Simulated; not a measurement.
Crystal: NiI2.

```
CELL_PARAMETERS angstrom
1.94600 1.12352 6.54467
-1.94600 1.12352 6.54467
0.00000 -2.24705 6.54467
ATOMIC_POSITIONS crystal
I 0.75000 0.75000 0.75000
I 0.25000 0.25000 0.25000
Ni 0.00000 0.00000 0.00000
```

Base run:

- Program: an electronic-structure code
- Functional: BLYP
- Potentials or basis: built-in PAW
- Cutoff: 420 eV (not typed: the program's choice for these potentials)
- k mesh: 8 × 8 × 8
- Occupations: fermi-dirac, width 0.05 eV
- Spin: collinear spin, ferromagnetic start
- Starting moments: [0.0, 0.0, 1.0] μB

Its results: band gap on the k mesh none (metal or under the smearing width); pressure 3.5 GPa; net moment 1.95 μB per cell; site moments I +0.23; Ni +1.26 μB; largest force 0.543 eV/Å.

Problem. The run is repeated on the same cell with these changes: functional from BLYP to PBE; occupations from fermi-dirac, width 0.05 eV to gaussian, width 0.029 eV. What comes out?

Solution. Band gap on the k mesh none (metal or under the smearing width); pressure -0.2 GPa; net moment 1.98 μB per cell; site moments I +0.23; Ni +1.28 μB; largest force 0.806 eV/Å.

Caveats: semilocal functionals often make such compounds metallic where correlation or magnetic order opens a gap, which also shifts bond lengths; spin-orbit coupling is left out, which moves the levels of the heavy elements (some runs); the PAW data sets come from PBE, with cores solved anew for the run's functional, which leaves a small shift of forces and pressure (some runs).

Wall times with 3 atoms in the input: PBE single point, 34 s; BLYP band structure, 78 s. They ran on 2 threads of Intel Xeon at 2.5 GHz (Skylake/Cascade Lake). Launch command: `dft run input.yaml --threads 2 --pin off --max-ram 5632MiB --backend cpu --events-out ev --progress --plain --runs-dir out`. This isn't a like-for-like benchmark. The hosts were shared, and the program was a development build.
